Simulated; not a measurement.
A 4-atom cell of WO3 (Pm-3m) from a materials database, relaxed with r2SCAN in a PAW code. It is cubic, Pm-3m (No. 221); a = 3.796 Å in the conventional setting, 13.68 Å³ an atom. Around W lie 6 O at 1.90 Å; around O lie 2 W at 1.90 Å.

The axes x, y and z are those of this cell:
```
W O
1.0
     3.79643    0.00000    0.00000
     0.00000    3.79643    0.00000
     0.00000    0.00000    3.79643
W O
1 3
Direct
  0.00000 0.00000 0.00000
  0.00000 0.00000 0.50000
  0.00000 0.50000 0.00000
  0.50000 0.00000 0.00000
```

Unstrained: PBE gives an indirect gap of 0.653 eV, from R to Γ; the least direct gap is 1.689 eV at Γ. The r2SCAN gap is indirect, 0.934 eV (R to Γ), below the direct gap of 2.022 eV at Γ. With HSE06 the valence top lies at R and the conduction bottom at Γ, 1.678 eV higher; the smallest vertical gap, at Γ, is 2.783 eV. Meshes: PBE 6×6×6, r2SCAN 6×6×6, HSE06 4×4×4. Strains are changes of length per length. After each strain the atoms were relaxed again with r2SCAN within the symmetry that the strain leaves, so tilts or polar shifts that break it weren't tested; points keep the names that they have in the unstrained zone. Calculated for a static, non-magnetic cell.

(1) Estimate what isotropic -4.84 % on every length does to the gap.

(2) One strain changed the r2SCAN stress by xx -6.16, yy -0.47, zz -0.47 GPa (compression positive) and the gap by -0.032 eV (PBE), -0.037 eV (r2SCAN), -0.044 eV (HSE06). Which kind of strain was it, and roughly how large?

Answers

(1) PBE: the gap goes from 0.653 to 0.853 eV (+0.200 eV). r2SCAN: the gap goes from 0.934 to 1.184 eV (+0.250 eV). HSE06: the gap goes from 1.678 to 1.983 eV (+0.305 eV). The r2SCAN energy rises by 273.1 meV an atom.

(2) Uniaxial +0.97 % along x, other directions held. The pattern of the stress gives the kind; the size needs the stiffness, so it is an estimate.

Spin-orbit coupling is left out, which matters wherever the heavy atoms make up the band edges.

The meshes of the hybrids are coarse, so their gaps aren't converged to the digits shown.

Wall-clock times with 4 atoms in the input: PBE single point (3 runs), 0.72 to 1.6 s each; r2SCAN single point (3 runs), 1.6 to 4.1 s each; HSE06 single point (3 runs), 17 to 26 s each. They ran on 4 threads of Arm Neoverse N1 or Intel Xeon Platinum 8259CL (Skylake/Cascade Lake). Launch command of the longest: `dft run input.yaml --threads 4 --pin off --max-ram 3686MiB --backend cpu --events-out ev --progress --plain --runs-dir out`. Each time covers all that its run computed. The hosts were shared, and the program was a development build.
